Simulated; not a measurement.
# AlRu (Pm-3m): notebook, part 2 of 2

The steps go on from the part before.

**6. Phonons, PBE**

File input.yaml:

```yaml
crystal:
  lattice:
    - [2.9916, 0.0, 0.0]
    - [0.0, 2.9916, 0.0]
    - [0.0, 0.0, 2.9916]
  atoms:
    - { symbol: Ru, position: [0.5, 0.5, 0.5] }
    - { symbol: Al, position: [0.0, 0.0, 0.0] }
hamiltonian:
  xc: pbe
  pseudopotentials: { kind: paw }
kpoints:
  mp_grid: { grid: [7, 7, 7] }
scf:
  occupations: { method: fermi_dirac, width: 0.05 }
phonons:
  method: dfpt
```

Potentials or basis: built-in PAW.

Command:

```sh
$ dft run input.yaml --threads 2 --pin off --max-ram 5632MiB --backend cpu --events-out ev --progress --plain --runs-dir out
```

Output:

```text
Warning: RAYON_NUM_THREADS=2 ignored (pool sized by the plan → 2); use --threads N
Engine: dft, x86_64-unknown-linux-gnu
Pseudopotentials: kind: paw
Pseudopotential: Ru, paw, valence charge 16, recommended cutoff 420 eV (normal), Ru.paw
Pseudopotential: Al, paw, valence charge 3, recommended cutoff 420 eV (normal), Al.paw
Functional definition: PBE
  parameter kappa = 0.804
  parameter beta = 0.06672455060314922
  exchange = pbe_x(kappa = kappa, mu = beta*pi^2/3)
  correlation = pbe_c(beta = beta)
Crystal: 2 atoms, lattice volume = 26.774 Å³
Basis set: ecut = 420 eV, 485 PW (Γ), exchange–correlation on 40×40×40 points (8 copies of the dense FFT grid, shifted against one another)
Bands: 14, of which v1, the nominal top of the filled ones, is band 10 counted from 1 (9 counted from 0)
Symmetry: 48 space group operations
k-points: 40 of 343 (irreducible under 8 space group operations, time reversal used)
Non-local potential: Ru, projectors of the file, l = 0: 3, l = 1: 2, l = 2: 2, l = 3: 1
Non-local potential: Al, projectors of the file, l = 0: 2, l = 1: 2, l = 2: 1
PAW form: soft (Blöchl's): semilocal exchange-correlation on the pseudo side does not see the compensation charge
PAW one-centre angular grid: Ru, 590 points (default); XC on 64 Gauss nodes
PAW one-centre angular grid: Al, 110 points (default); XC on 64 Gauss nodes
Initial density: superposition of atomic densities (neutral atoms: chi_scale 0, normalization atom), corrected by the library's trained network
Initial wavefunctions: pseudopotential atomic-orbital guess
Functional: x = pbe(κ = 0.804, μ = 0.2195149727645171), c = pbe(β = 0.06672455060314922)
SCF iter   1: F=—  HF=-6417.482204 eV  |F-HF|=—  |Δ(HF+E_count)|=         —  Δρ=2.85e-3  dr2=2.14e-3  ethr=1.77e-3  ⟨swp⟩=5.1  Hψ=2962  notcnv=0
preconditioner: auto → none  [metal: Δε(μ)=0.084 eV  Ē_g=8.843 eV  σ=0.050 eV  W_gap=0.37  n_scr=6 (ndim 8)  ℏωp=23.8 eV  f_vac=0.000  D(μ)=2.36/eV (n_scr^D=26)  sad-step TF]
SCF iter   2: F=—  HF=-6417.481904 eV  |F-HF|=—  |Δ(HF+E_count)|=   3.00e-4  Δρ=1.79e-3  dr2=9.83e-4  ethr=1.13e-5  ⟨swp⟩=2.2  Hψ=1048  notcnv=0
SCF iter   3: F=—  HF=-6417.481724 eV  |F-HF|=—  |Δ(HF+E_count)|=   1.80e-4  Δρ=3.03e-4  dr2=1.61e-5  ethr=5.17e-6  ⟨swp⟩=2.0  Hψ=747  notcnv=0
SCF iter   4: F=—  HF=-6417.481719 eV  |F-HF|=—  |Δ(HF+E_count)|=   4.69e-6  Δρ=9.55e-5  dr2=8.82e-7  ethr=8.48e-8  ⟨swp⟩=2.1  Hψ=738  notcnv=0
SCF iter   5: F=—  HF=-6417.481720 eV  |F-HF|=—  |Δ(HF+E_count)|=   1.86e-7  Δρ=1.28e-5  dr2=9.28e-9  ethr=4.64e-9  ⟨swp⟩=2.2  Hψ=937  notcnv=0
SCF iter   6: F=—  HF=-6417.481720 eV  |F-HF|=—  |Δ(HF+E_count)|=   5.07e-9  Δρ=3.04e-6  dr2=4.16e-10  ethr=4.88e-11  ⟨swp⟩=1.9  Hψ=782  notcnv=0
SCF iter   7: F=—  HF=-6417.481720 eV  |F-HF|=—  |Δ(HF+E_count)|=  1.46e-11  Δρ=5.96e-7  dr2=1.60e-11  ethr=2.19e-12  ⟨swp⟩=2.6  Hψ=976  notcnv=0
SCF iter   8: F=-6417.481720 eV  HF=-6417.481720 eV  |F-HF|=9.09e-13  |Δ(HF+E_count)|=  8.19e-12  Δρ=1.36e-8  dr2=8.51e-15  ethr=1.00e-12  ⟨swp⟩=5.1  Hψ=2058  notcnv=0
SCF 1 converged in 8 iterations: F = -6417.481720 eV  dr2 = 8.51e-15
DFPT response loops at Γ: preconditioner auto → Kerker (q_TF=auto, 2.577 Å⁻¹) (partly filled bands, converged f_vac=0.000); β = 1.00, the filter's whole step (`scf.mixing.beta` (0.50) is not read by the response loops under this deck's `scf.mixing.preconditioner`; to damp them name `kerker` or `kerker_dos`, under which they read `scf.mixing.beta`, and type it under 1.00, their step now; both keys bind the ground state too); Broyden in place of MSR1
SCF converged after 8 iterations
Free energy (F): -6417.481720 eV
Harris-Foulkes:  -6417.481720 eV  (|F-HF|=9.09e-13)
Internal energy: -6417.464072 eV  (E = F + TS)
E sigma→0 (E₀):  -6417.472896 eV
Entropy (-TS):   -0.017648 eV (-8.824 meV/atom)
Fermi energy:    16.154279 eV
--- Per-component energies (eV) ---
  E_band       = -119.631631
  E_kinetic    = 543.398614
  E_local      = -1798.380791  (includes V_loc(G=0)·N_el)
  E_nonlocal   = 354.679735
  E_hartree    = 639.192234
  E_xc         = -232.274799
  E_vxc        = -270.789841  (∫ρ·V_xc dr)
  E_paw        = -3929.255115  (= ΣΔE_a)
  E_vpaw       = -226.923640  (= ΣTr[D̂ρ^β])
  E_aug_tail   = -0.000174  (compensation charges beyond the density's cutoff)
  E_ewald      = -1994.823776
  E_smearing   = -0.017648  (= −TS)
  E_closure    = -0.000000  (closes the sum)
  Σ components = -6417.481720   (vs F -6417.481720, Δ=0.00e0)
--- Band table (eV; the first three rows and the last of 40) ---
  k-point 0: bands = ["-55.6649", "-25.6172", "-25.6172", "-25.6172", "6.4559", "12.5541", "12.5541", "16.3056", "16.3056", "16.3056", "22.1993", "22.1993", "22.1993", "27.0484"]
  k-point 1: bands = ["-55.6619", "-25.6571", "-25.6139", "-25.6139", "6.8428", "12.6635", "12.6879", "15.8675", "15.8675", "16.3519", "20.6908", "22.9334", "22.9334", "26.2490"]
  k-point 2: bands = ["-55.6553", "-25.7459", "-25.6064", "-25.6064", "7.9356", "12.5315", "13.0150", "15.0920", "15.0920", "16.4584", "18.8931", "24.6012", "24.6012", "24.7359"]
  k-point 39: bands = ["-55.6211", "-25.7707", "-25.7699", "-25.7699", "11.3072", "11.6776", "11.6776", "17.0917", "17.0917", "18.6853", "19.3215", "20.7505", "20.7505", "24.9793"]
--- Phonons (Γ-DFPT): 2 representative perturbations + reference, on 40 of 343 k-points (Σ response iterations 7) ---
  k mesh reduced under 8 symmetry operations, with k and −k counted as one. Each operation leaves every solved perturbation unchanged. A smaller set is not used because it would not reduce the number of displacements times k-points to solve
  ASR residual: 1.432e-4 → 0.000e0 eV/Å²; symmetrization residual: 6.207e-6 eV/Å²
  ASR residual per site (eV/Å²): 1.33e-4 1.43e-4
  Γ frequencies (cm⁻¹): 0.00 0.00 0.00 313.73 313.73 313.73
  non-analytic LO–TO correction: not included (Born effective charges unavailable; polar crystals: no LO–TO splitting at Γ)
```

It took 5 s on 2 threads of Intel Xeon at 2.50GHz (Skylake/Cascade Lake), shared host; peak memory 0.37 GiB.

What came out:

```yaml
Free_energy: -6417.4817 eV
Band_gap_on_the_k_mesh: none (metal or under the smearing width)
Highest_phonon_frequency_at_Γ: 314 cm⁻¹
```

Levels at points of the mesh, in eV from the Fermi level:
```
           k point  band 6  band 7  band 8  band 9  band 10  band 11  band 12  band 13  band 14
(0.00, 0.00, 0.00)   -3.60   -3.60    0.15    0.15     0.15     6.04     6.04     6.04    10.89
```

Phonon frequencies in cm⁻¹ (negative: imaginary):
| q point | frequencies |
| --- | --- |
| (0.000, 0.000, 0.000) | 0 0 0 314 314 314 |

**7. Summary**

| task | level | spin | k mesh | cutoff (eV) | points for each segment of the path | atoms under strain | gap on the mesh (eV) | pressure (GPa) |
| --- | --- | --- | --- | --- | --- | --- | --- | --- |
| band structure | LDA | SOC, no magnetisation | 7 × 7 × 7 | 420 | 14 | - | none | -8.1 |
| band structure | PBEsol | off | 9 × 9 × 9 | 420 | 14 | - | none | -3.3 |
| band structure | r2SCAN | SOC, no magnetisation | 7 × 7 × 7 | 500 | 14 | - | none | -2.0 |
| elastic constants | LDA | off | 7 × 7 × 7 | 420 | - | clamped | none | -8.1 |
| phonons | PBE | off | 7 × 7 × 7 | 420 | - | - | none | - |

Alike in all rows: potentials or basis built-in PAW; cell as given; smearing fermi-dirac 0.05 eV.

Every run on the cell as given and a fine mesh finds a metal. The pressure there spans -8.1 GPa (LDA) to -2.0 GPa (r2SCAN); a positive pressure means that this level wants a larger cell, a negative one a smaller.

Caveats: the PAW data sets come from PBE, with cores solved anew for the run's functional, which leaves a small shift of forces and pressure (some runs); the cell is more than 3 GPa from zero pressure, which shifts response properties (some runs); elastic constants of metals need much finer meshes, so these are rough (some runs).

Total energies depend on the potentials used, so only differences within one code and one set of settings carry meaning.
